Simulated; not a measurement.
All numbers below come from DFT PBE, scalar-relativistic, plane waves, PAW. Cutoff 420 eV, Γ-centred meshes of about 0.25 Å⁻¹ or finer for metals and 0.3 Å⁻¹ for insulators (2π included), Gaussian smearing. No spin polarisation.

Relaxed structures of LaAgSO, with energies over the first row. Coordination counts O or S atoms around Ag and La (for each partner element, those within 1.25 times its shortest distance or 1.15 times the sum of covalent radii, where it is the nearest in units of that sum or under 1.3; a plus sign parts groups by distance over the sum of covalent radii).

```tsv
#	form	sites	V (Å³/atom)	coordination	ΔE (meV/atom)
1	P4/nmm	La 2c; Ag 2b; S 2c; O 2a	19.0	La 4+4+1, Ag 4	0
2	R-3m	La 6c; Ag 6c; S 6c; O 6c	19.6	La 7, Ag 4	18
```

A further structure, relaxed alike:

```xyz
4
Lattice="2.0702 1.1953 5.3744 -2.0702 1.1953 5.3744 0.0000 -2.3905 5.3744" Properties=species:S:1:pos:R:3 pbc="T T T"
La    0.0000    0.0000    3.5582
Ag    0.0000    0.0000   11.5608
S     0.0000    0.0000    0.4062
O     0.0000    0.0000    8.6597
```

Q: Place it among the others.

A: It is the highest, 208 meV/atom above row 1, with space group R3m (No. 160) and 19.9 Å³/atom. Counting O or S atoms around Ag and La, this cell has La 3+4, Ag 3 and row 1 has La 4+4+1, Ag 4. Around La lie 3 O at 2.41 Å, 4 S at 3.15–3.26 Å and 6 Ag at 3.55–3.64 Å; around Ag lie 3 S at 2.42 Å, 1 O at 2.90 Å, 3 O at 3.44 Å and 6 La at 3.55–3.64 Å; S is surrounded by 3 Ag at 2.42 Å and 4 La at 3.15–3.26 Å; around O lie 3 La at 2.41 Å.

With atoms moved at random, row 1 came back, yet its phonons dip to 13i cm⁻¹, so its stability is open. Other cells relaxed within their symmetry can be saddle points. Row 1 has the structure into which a cell as deposited in COD relaxes.

Wall times, where recorded: PBE cell relaxation (5 runs, 4 to 8 atoms), 2.5 to 12 min each on one thread; PBE phonon run, 17 min on 3 threads. They ran on Arm Neoverse V1. Launch command of the longest: `dft run input.yaml --threads 3 --pin off --max-ram 7680MiB --backend cpu --events-out ev --progress --plain --runs-dir out`. Each time covers all that its run computed. The hosts were shared, so the times are rough. The program was a development build.
